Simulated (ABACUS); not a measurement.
# BiSb (R3m) in ABACUS: equation of state

Aim: energy against volume of BiSb in PBE, for its equilibrium volume and stiffness.

Program: ABACUS 3.10.1. These are calculated values, not measurements. Logs are shortened: lines on timing, memory, paths and dates and some standing lists are left out, and cuts for length are marked.

## 1. The structure

Symmetry: R3m, No. 160, trigonal system. The conventional cell has a = 4.453 Å, b = 4.453 Å, c = 11.925 Å, α = 90.00°, β = 90.00°, γ = 120.00°. Bi (site symmetry 3m) is surrounded by 3 Sb at 3.01 Å. Sb (site symmetry 3m) is surrounded by 3 Bi at 3.01 Å.

The cell comes from a database or a generator and needn't be the stable form of this composition.

## 2. Equation of state, PBE, 32.08 Å³/atom (volume scaled by 0.94)

Contents of INPUT:

```
INPUT_PARAMETERS
suffix              BiSb
calculation         scf
basis_type          pw
pseudo_dir          ./
symmetry            1
dft_functional      pbe
ecutwfc             81
pseudo_rcut         10
nspin               1
nbands              19
ks_solver           dav
smearing_method     fd
smearing_sigma      0.00367493
scf_thr             1e-08
scf_nmax            100
mixing_type         broyden
mixing_beta         0.7
cal_force           1
cal_stress          1
kpar                4
```

Contents of STRU:

```
ATOMIC_SPECIES
Bi 208.9804 Bi.upf
Sb 121.7600 Sb.upf

LATTICE_CONSTANT
1.8897261246

LATTICE_VECTORS
2.1808482809 1.2591133420 3.8940012988
-2.1808482809 1.2591133420 3.8940012988
0.0000000000 -2.5182266841 3.8940012988

ATOMIC_POSITIONS
Direct

Bi
0.0
1
0.2319674900 0.2319674900 0.2319674900 1 1 1

Sb
0.0
1
0.7680311600 0.7680311600 0.7680311600 1 1 1
```

Contents of KPT:

```
K_POINTS
0
Gamma
7 7 7 0 0 0
```

Potentials or basis: PseudoDojo NC SR 0.4.1 PBE standard, plane waves.

Command:

```bash
$ OMP_NUM_THREADS=1 mpirun -np 4 abacus > log
```

running log:

```text
ABACUS v3.10.1

               Atomic-orbital Based Ab-initio Computation at UStc

 ------------------------------------------------------------------------------------

 READING GENERAL INFORMATION
                           global_out_dir = OUT.BiSb/
                           global_in_card = INPUT
                               pseudo_dir = ./
                              orbital_dir =
                                    DSIZE = 4
                                    GSIZE = 1

 READING UNITCELL INFORMATION
                                    ntype = 2
                  lattice constant (Bohr) = 1.88973
              lattice constant (Angstrom) = 1

 READING ATOM TYPE 1
                               atom label = Bi
                      L=0, number of zeta = 1
                      L=1, number of zeta = 1
                      L=2, number of zeta = 1
             number of atom for this type = 1

 READING ATOM TYPE 2
                               atom label = Sb
                      L=0, number of zeta = 1
                      L=1, number of zeta = 1
                      L=2, number of zeta = 1
             number of atom for this type = 1

                        TOTAL ATOM NUMBER = 2
DIRECT COORDINATES
    atom                   x                   y                   z     mag                  vx                  vy                  vz
taud_Bi1            0.2319674900        0.2319674900        0.2319674900  0.0000        0.0000000000        0.0000000000        0.0000000000
taud_Sb1            0.7680311600        0.7680311600        0.7680311600  0.0000        0.0000000000        0.0000000000        0.0000000000

                          Volume (Bohr^3) = 432.946
                             Volume (A^3) = 64.156

 Lattice vectors: (Cartesian coordinate: in unit of a_0)
             +2.18085            +1.25911              +3.894
             -2.18085            +1.25911              +3.894
                   +0            -2.51823              +3.894
 Reciprocal vectors: (Cartesian coordinate: in unit of 2 pi/a_0)
            +0.229269           +0.132368          +0.0856018
            -0.229269           +0.132368          +0.0856018
                   +0           -0.264737          +0.0856018
 The esolver type has been set to : ksdft_pw

                PAO radial cut off (Bohr) = 10

 Read in pseudopotential file is Bi.upf
                     pseudopotential type = NC
          exchange-correlation functional = PBE
                 nonlocal core correction = 1
                        valence electrons = 15
                                     lmax = 2
                           number of zeta = 3
                     number of projectors = 6
                           L of projector = 0
[... 5 lines left out ...]
                PAO radial cut off (Bohr) = 10

 Read in pseudopotential file is Sb.upf
                     pseudopotential type = NC
          exchange-correlation functional = PBE
                 nonlocal core correction = 1
                        valence electrons = 15
                                     lmax = 2
                           number of zeta = 3
                     number of projectors = 6
                           L of projector = 0
                           L of projector = 0
                           L of projector = 1
                           L of projector = 1
                           L of projector = 2
                           L of projector = 2
     initial pseudo atomic orbital number = 18

 SETUP THE ELECTRONS NUMBER
            electron number of element Bi = 15
      total electron number of element Bi = 15
            electron number of element Sb = 15
      total electron number of element Sb = 15
            AUTOSET number of electrons:  = 30
                           occupied bands = 15
                                   NBANDS = 19
                                   NLOCAL = 18

%%%%%%%%%%%%%%%%%%%%%%%%%%%%%%%%%%%%%%%%%%%%%%%%%%%%%%%%%%%%%%%%%%%%%%%%%%%%%%%%%%%%%%%%%%%%%%%%%%%%%%%%%%
 Warning: the number of valence electrons in pseudopotential > 5 for Bi: [Xe] 4f14 5d10 6s2 6p3
 Warning: the number of valence electrons in pseudopotential > 5 for Sb: [Kr] 4d10 5s2 5p3
 Pseudopotentials with additional electrons can yield (more) accurate outcomes, but may be less efficient.
 If you're confident that your chosen pseudopotential is appropriate, you can safely ignore this warning.
%%%%%%%%%%%%%%%%%%%%%%%%%%%%%%%%%%%%%%%%%%%%%%%%%%%%%%%%%%%%%%%%%%%%%%%%%%%%%%%%%%%%%%%%%%%%%%%%%%%%%%%%%%

 SETUP THE PLANE WAVE BASIS
 energy cutoff for charge/potential (unit:Ry) = 324
            fft grid for charge/potential = [ 54, 54, 54 ]
                        fft grid division = [ 1, 1, 1 ]
        big fft grid for charge/potential = [ 54, 54, 54 ]
                                     nbxx = 157464
                                     nrxx = 157464

 SETUP PLANE WAVES FOR CHARGE/POTENTIAL
                    number of plane waves = 42655
                         number of sticks = 1643

[... 60 lines left out ...]
               POINT GROUP IN SPACE GROUP = C_3v

 SETUP K-POINTS
                                    nspin = 1
                   Input type of k points = Monkhorst-Pack(Gamma)
                                   nkstot = 343
                       right hand lattice = 1
(for reciprocal lattice: )
                             BRAVAIS TYPE = 7
                     BRAVAIS LATTICE NAME = 07. Rhombohedral (Trigonal) cell
                                    ibrav = 7
                       right hand lattice = 1
(for k-lattice: )
                             BRAVAIS TYPE = 7
                     BRAVAIS LATTICE NAME = 07. Rhombohedral (Trigonal) cell
                                    ibrav = 7
                       right hand lattice = 1
                        ROTATION MATRICES = 12
                               nkstot_ibz = 44
K-POINTS REDUCTION ACCORDING TO SYMMETRY
     IBZ    DIRECT_X    DIRECT_Y    DIRECT_Z  WEIGHT  ibz2bz
       1  0.00000000  0.00000000  0.00000000  0.0029       0
       2  0.14285714  0.00000000  0.00000000  0.0175       1
       3  0.28571429  0.00000000  0.00000000  0.0175       2
       4  0.42857143  0.00000000  0.00000000  0.0175       3
       5  0.14285714  0.14285714  0.00000000  0.0175       8
       6  0.28571429  0.14285714  0.00000000  0.0350       9
[... 22 lines left out ...]
      29 -0.42857143  0.42857143  0.14285714  0.0350      74
      30 -0.28571429  0.42857143  0.14285714  0.0350      75
[... 14 further k points ...]

                               nkstot now = 44
[... K-POINTS DIRECT COORDINATES: 44 rows ...]

           k-point number in this process = 11
       minimum distributed K point number = 11
[... stars of the k points ...]

[... K-POINTS CARTESIAN COORDINATES: 11 rows ...]

[... K-POINTS DIRECT COORDINATES: 11 rows ...]

 SETUP PLANE WAVES FOR WAVE FUNCTIONS
     energy cutoff for wavefunc (unit:Ry) = 81
              fft grid for wave functions = [ 54, 54, 54 ]
                    number of plane waves = 6197
                         number of sticks = 455

 PARALLEL PW FOR WAVE FUNCTIONS
     PROC   COLUMNS(POT)             PW
        1            455           6197
 --------------- sum -------------------
        1            455           6197

 SETUP NONLOCAL PSEUDOPOTENTIALS IN PLANE WAVE BASIS
 Bi non-local projectors:
 projector 1 L=0
 projector 2 L=0
 projector 3 L=1
 projector 4 L=1
 projector 5 L=2
 projector 6 L=2
 Sb non-local projectors:
 projector 1 L=0
 projector 2 L=0
 projector 3 L=1
 projector 4 L=1
 projector 5 L=2
 projector 6 L=2
      TOTAL NUMBER OF NONLOCAL PROJECTORS = 36

 Init Non-Local PseudoPotential table :
 Init Non-Local-Pseudopotential done.

                                     npwx = 5367

 Make real space PAO into reciprocal space.
       max mesh points in Pseudopotential = 1001
     dq(describe PAO in reciprocal space) = 0.01
                                    max q = 1084

 number of pseudo atomic orbitals for Bi is 3
WARNING: norm of atomic wavefunction # 3 of atomic type Bi is 0.999859, renormalized

 number of pseudo atomic orbitals for Sb is 3
WARNING: norm of atomic wavefunction # 3 of atomic type Sb is 0.999907, renormalized

 -------------------------------------------
 SELF-CONSISTENT
 -------------------------------------------
                                 init_chg = atomic

 PW ALGORITHM --------------- ION=   1  ELEC=   1--------------------------------

 Notice: Threshold on eigenvalues was too large.
 hsover_error=0.3 > DRHO=0.0133345
 Origin diag ethr = 0.01
 New diag ethr = 4.44484e-05

 Density error is 0.0130890359394
                          Error Threshold = 4.44484378471e-05
----------------------------------------------------------
     Energy           Rydberg                 eV
----------------------------------------------------------
 E_KohnSham     -346.0073523548      -4707.6715419183
 E_Harris       -346.0952517657      -4708.8674747574
 E_Fermi        0.7646302802         10.4033286743
----------------------------------------------------------
[... 63 lines left out ...]
 Density error is 2.26595926206e-09
                          Error Threshold = 1.15698185804e-10
----------------------------------------------------------
     Energy           Rydberg                 eV
----------------------------------------------------------
 E_KohnSham     -346.0095782844      -4707.7018272445
 E_KS(sigma->0) -346.0095525634      -4707.7014772921
 E_Harris       -346.0093988578      -4707.6993860207
 E_band         -19.2654362653       -262.1197076635
 E_one_elec     -125.6975020831      -1710.2022526971
 E_Hartree      79.6390434478        1083.5447741591
 E_xc           -88.8413080567       -1208.7480073438
 E_Ewald        -211.1097601503      -2872.2956414580
 E_entropy(-TS) -0.0000514420        -0.0006999048
 E_descf        0.0000000000         0.0000000000
 E_exx          0.0000000000         0.0000000000
 E_Fermi        0.7685679330         10.4569031886
----------------------------------------------------------

 charge density convergence is achieved
 final etot is -4707.7018272 eV
 EFERMI = 10.456903189 eV

 STATE ENERGY(eV) AND OCCUPATIONS    NSPIN == 1
 1/11 kpoint (Cartesian) = 0.0000 0.0000 0.0000 (5367 pws)
       1       -18.5803     0.00583090
       2       -18.5803     0.00583090
       3       -18.5597     0.00583090
       4       -18.5597     0.00583090
       5       -18.5495     0.00583090
       6       -12.5495     0.00583090
[... 104 lines left out ...]
       6       -12.5591      0.0699708
[... 11 lines left out ...]
      18        13.3647    3.87332e-27
      19        14.8189    9.05368e-40

[... levels at 5 further k points ...]

------------------------------------------------------------------------------------------
 TOTAL-FORCE (eV/Angstrom)
------------------------------------------------------------------------------------------
                       Bi1         0.0000000000         0.0000000000         0.4967997349
                       Sb1         0.0000000000         0.0000000000        -0.4967997349
------------------------------------------------------------------------------------------

----------------------------------------------------------------
 TOTAL-STRESS (KBAR)
----------------------------------------------------------------
        48.0736447386        -0.0000000000        -0.0000000000
         0.0000000000        48.0736447391         0.0000000004
         0.0000000000         0.0000000004        33.8206911288
----------------------------------------------------------------
 TOTAL-PRESSURE: 43.322660 KBAR

 --------------------------------------------
 !FINAL_ETOT_IS -4707.7018272445056937 eV
 --------------------------------------------
```

It took 17 s on 4 MPI ranks of Intel Xeon Platinum 8488C (Sapphire Rapids), shared host; peak memory 0.52 GiB.

Results:

```yaml
Free_energy: -4707.7018 eV
Pressure: 4.3 GPa
Largest_force: 0.497 eV/Å
Band_gap_on_the_k_mesh: 0.31 eV, indirect (least direct gap 0.72 eV)
```

Caveat: spin-orbit coupling is left out, which as a rule narrows the gap of such compounds by several tenths of an eV; an odd mesh through Γ misses points on the zone boundary, where band edges often lie.

## 3. Equation of state, PBE, 32.76 Å³/atom (volume scaled by 0.96)

INPUT is that of step 2.

Changes to STRU since step 2:

```diff
@@ -8,5 +8,5 @@
 LATTICE_VECTORS
-2.1808482809 1.2591133420 3.8940012988
--2.1808482809 1.2591133420 3.8940012988
-0.0000000000 -2.5182266841 3.8940012988
+2.1962068734 1.2679806296 3.9214247467
+-2.1962068734 1.2679806296 3.9214247467
+0.0000000000 -2.5359612591 3.9214247467
```

KPT is that of step 2.

Potentials or basis: PseudoDojo NC SR 0.4.1 PBE standard, plane waves.

Command:

```bash
$ OMP_NUM_THREADS=1 mpirun -np 4 abacus > log
```

Wall time 17 s (4 MPI ranks of Intel Xeon Platinum 8488C (Sapphire Rapids), shared host); peak memory 0.52 GiB.

The run converged. Its results:

```yaml
Free_energy: -4707.7333 eV
Pressure: 3.0 GPa
Largest_force: 0.374 eV/Å
Band_gap_on_the_k_mesh: 0.30 eV, indirect (least direct gap 0.71 eV)
```

Caveat: spin-orbit coupling is left out, which as a rule narrows the gap of such compounds by several tenths of an eV; an odd mesh through Γ misses points on the zone boundary, where band edges often lie.

## 4. Equation of state, PBE, 33.44 Å³/atom (volume scaled by 0.98)

INPUT is that of step 3.

Changes to STRU since step 3:

```diff
@@ -8,5 +8,5 @@
 LATTICE_VECTORS
-2.1962068734 1.2679806296 3.9214247467
--2.1962068734 1.2679806296 3.9214247467
-0.0000000000 -2.5359612591 3.9214247467
+2.2113536063 1.2767255999 3.9484699100
+-2.2113536063 1.2767255999 3.9484699100
+0.0000000000 -2.5534511998 3.9484699100
```

KPT is that of step 3.

Command:

```bash
$ OMP_NUM_THREADS=1 mpirun -np 4 abacus > log
```

Wall time 17 s (4 MPI ranks of Intel Xeon Platinum 8488C (Sapphire Rapids), shared host); peak memory 0.56 GiB.

Results (log left out):

- Free energy: -4707.7541 eV
- Pressure: 1.8 GPa
- Largest force: 0.259 eV/Å
- Band gap on the k mesh: 0.30 eV, indirect (least direct gap 0.70 eV)

Caveat: spin-orbit coupling is left out, which as a rule narrows the gap of such compounds by several tenths of an eV; an odd mesh through Γ misses points on the zone boundary, where band edges often lie.

## 5. Equation of state, PBE, 34.13 Å³/atom

INPUT is that of step 4.

Changes to STRU since step 4:

```diff
@@ -8,5 +8,5 @@
 LATTICE_VECTORS
-2.2113536063 1.2767255999 3.9484699100
--2.2113536063 1.2767255999 3.9484699100
-0.0000000000 -2.5534511998 3.9484699100
+2.2262956380 1.2853523859 3.9751495700
+-2.2262956380 1.2853523859 3.9751495700
+0.0000000000 -2.5707047718 3.9751495700
```

KPT is that of step 4.

Command:

```bash
$ OMP_NUM_THREADS=1 mpirun -np 4 abacus > log
```

Run time: 17 s. Hardware: 4 MPI ranks of Intel Xeon Platinum 8488C (Sapphire Rapids), shared host; peak memory 0.52 GiB.

It converged, with:

* Free energy: -4707.7654 eV
* Pressure: 0.8 GPa
* Largest force: 0.152 eV/Å
* Band gap on the k mesh: 0.29 eV, indirect (least direct gap 0.69 eV)

Caveat: spin-orbit coupling is left out, which as a rule narrows the gap of such compounds by several tenths of an eV; an odd mesh through Γ misses points on the zone boundary, where band edges often lie.

## 6. Equation of state, PBE, 34.81 Å³/atom (volume scaled by 1.02)

INPUT is that of step 5.

Changes to STRU since step 5:

```diff
@@ -8,5 +8,5 @@
 LATTICE_VECTORS
-2.2262956380 1.2853523859 3.9751495700
--2.2262956380 1.2853523859 3.9751495700
-0.0000000000 -2.5707047718 3.9751495700
+2.2410397474 1.2938649014 4.0014758311
+-2.2410397474 1.2938649014 4.0014758311
+0.0000000000 -2.5877298029 4.0014758311
```

KPT is that of step 5.

Potentials or basis: PseudoDojo NC SR 0.4.1 PBE standard, plane waves.

Command:

```bash
$ OMP_NUM_THREADS=1 mpirun -np 4 abacus > log
```

It took 17 s on 4 MPI ranks of Intel Xeon Platinum 8488C (Sapphire Rapids), shared host; peak memory 0.56 GiB.

The run converged. Its results:

| Property | Result |
| --- | --- |
| Free energy | -4707.7682 eV |
| Pressure | -0.2 GPa |
| Largest force | 0.051 eV/Å |
| Band gap on the k mesh | 0.28 eV, indirect (least direct gap 0.68 eV) |

Caveat: spin-orbit coupling is left out, which as a rule narrows the gap of such compounds by several tenths of an eV; an odd mesh through Γ misses points on the zone boundary, where band edges often lie.

## 7. Equation of state, PBE, 35.49 Å³/atom (volume scaled by 1.04)

INPUT is that of step 6.

Changes to STRU since step 6:

```diff
@@ -8,5 +8,5 @@
 LATTICE_VECTORS
-2.2410397474 1.2938649014 4.0014758311
--2.2410397474 1.2938649014 4.0014758311
-0.0000000000 -2.5877298029 4.0014758311
+2.2555923613 1.3022668570 4.0274601684
+-2.2555923613 1.3022668570 4.0274601684
+0.0000000000 -2.6045337140 4.0274601684
```

KPT is that of step 6.

Command:

```bash
$ OMP_NUM_THREADS=1 mpirun -np 4 abacus > log
```

Run time: 17 s. Hardware: 4 MPI ranks of Intel Xeon Platinum 8488C (Sapphire Rapids), shared host; peak memory 0.52 GiB.

Results (log left out):

```yaml
Free_energy: -4707.7633 eV
Pressure: -1.0 GPa
Largest_force: 0.043 eV/Å
Band_gap_on_the_k_mesh: 0.28 eV, indirect (least direct gap 0.65 eV)
```

Caveat: spin-orbit coupling is left out, which as a rule narrows the gap of such compounds by several tenths of an eV; an odd mesh through Γ misses points on the zone boundary, where band edges often lie.

## 8. Equation of state, PBE, 36.17 Å³/atom (volume scaled by 1.06)

INPUT is that of step 7.

Changes to STRU since step 7:

```diff
@@ -8,5 +8,5 @@
 LATTICE_VECTORS
-2.2555923613 1.3022668570 4.0274601684
--2.2555923613 1.3022668570 4.0274601684
-0.0000000000 -2.6045337140 4.0274601684
+2.2699595790 1.3105617740 4.0531134726
+-2.2699595790 1.3105617740 4.0531134726
+0.0000000000 -2.6211235480 4.0531134726
```

KPT is that of step 7.

Command:

```bash
$ OMP_NUM_THREADS=1 mpirun -np 4 abacus > log
```

Wall time 17 s (4 MPI ranks of Intel Xeon Platinum 8488C (Sapphire Rapids), shared host); peak memory 0.56 GiB.

Results (log left out):

- Free energy: -4707.7516 eV
- Pressure: -1.8 GPa
- Largest force: 0.131 eV/Å
- Band gap on the k mesh: 0.27 eV, indirect (least direct gap 0.62 eV)

Caveat: spin-orbit coupling is left out, which as a rule narrows the gap of such compounds by several tenths of an eV; an odd mesh through Γ misses points on the zone boundary, where band edges often lie.

## 9. Equation of state, PBE

Potentials or basis: PseudoDojo NC SR 0.4.1 PBE standard, plane waves.

This step only gathers the single runs of the series.

Results:

```yaml
Equilibrium_volume: 34.70 Å³/atom
Bulk_modulus_at_fixed_shape_and_positions: 46 GPa
Pressure_derivative_of_the_bulk_modulus: 4.6
```

Energy against volume, from the lowest point:
| volume (Å³/atom) | energy (meV/atom) |
| --- | --- |
| 32.078 | 33.17 |
| 32.761 | 17.44 |
| 33.443 | 7.03 |
| 34.126 | 1.39 |
| 34.808 | 0.00 |
| 35.491 | 2.43 |
| 36.173 | 8.28 |

Caveat: the cell was scaled at fixed shape and fractional positions, which overstates the stiffness of a crystal with free parameters, most of all of layers and chains; spin-orbit coupling is left out, which moves the levels of the heavy elements.
